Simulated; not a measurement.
Working through a test of the smearing width of SrHg, space group Pm-3m

Computed with an electronic-structure code, Python API.

The cells in order, each with its output:

**Cell 1**
```python
import warnings

import dft
from tabulate import tabulate
```

**Cell 2**
```python
warnings.simplefilter("ignore", dft.DeckWarning)
```

**Cell 3**
```python
system = (
    dft.Lattice.cubic(3.955)
    .space_group(221)
    .atom("Sr", (0.5, 0.5, 0.5))
    .atom("Hg", (0.0, 0.0, 0.0))
)
```

**Cell 4**
```python
system.resolved().tree()["lattice"]
```
Output:
```text
((3.955, 0.0, 0.0), (2.421739045313891e-16, 3.955, 0.0),
 (2.421739045313891e-16, 2.421739045313891e-16, 3.955))
```

**Cell 5**
```python
calc = system.calculation().functional("LDA").basis(510).kpoints(density=3.4)
```

**Cell 6**
```python
rows = []
for value in [0.5, 0.3, 0.2, 0.1]:
    summary = calc.occupations("cold", width=value).run().report
    rows.append((value, summary["free_energy_ev"] / len(summary["lattice"]["sites"]), summary["n_iterations"], summary["n_kpoints"]))
```

**Cell 7**
```python
print(tabulate(rows, headers=["width (eV)", "F/atom (eV)", "iterations", "k-points"], floatfmt=".4f", tablefmt="simple"))

# the last row is the reference
for row in rows[:-1]:
    shift = 1000 * (row[1] - rows[-1][1])
    print(f"{row[0]}: {shift:+.2f} meV/atom" + ("  (within 2 meV)" if abs(shift) < 2 else ""))
```
Output:
```text
  width (eV)    F/atom (eV)    iterations    k-points
------------  -------------  ------------  ----------
      0.5000     -8483.9860             7          20
      0.3000     -8483.9883             7          20
      0.2000     -8483.9886             7          20
      0.1000     -8483.9904             7          20
0.5: +4.40 meV/atom
0.3: +2.05 meV/atom
0.2: +1.74 meV/atom  (within 2 meV)
```

Going from 0.1 to 0.5 eV changes F by +4.4 meV an atom. This scheme is built to cancel the term in the square of the width, so the shifts stay small and are partly the mesh's error.

Caveats:
- The mesh is modest for a metal, so energies can be off by several to tens of meV an atom and pressures by half a GPa or more; differences at equal mesh fare better.
- The narrowest width needs the finest mesh, so the last row is no converged reference.
- Spin-orbit coupling, which matters for elements this heavy, is left out.
- The starting cell is as deposited in a crystallographic database; the results hold for this polymorph, which needn't be the stable one.
- Wall time of the script: 6.4 s on 1 thread of Arm Neoverse V1, with other jobs on the host, peak memory 0.37 GiB.

(Lines on the test bed's own set-up are left out of the output.)
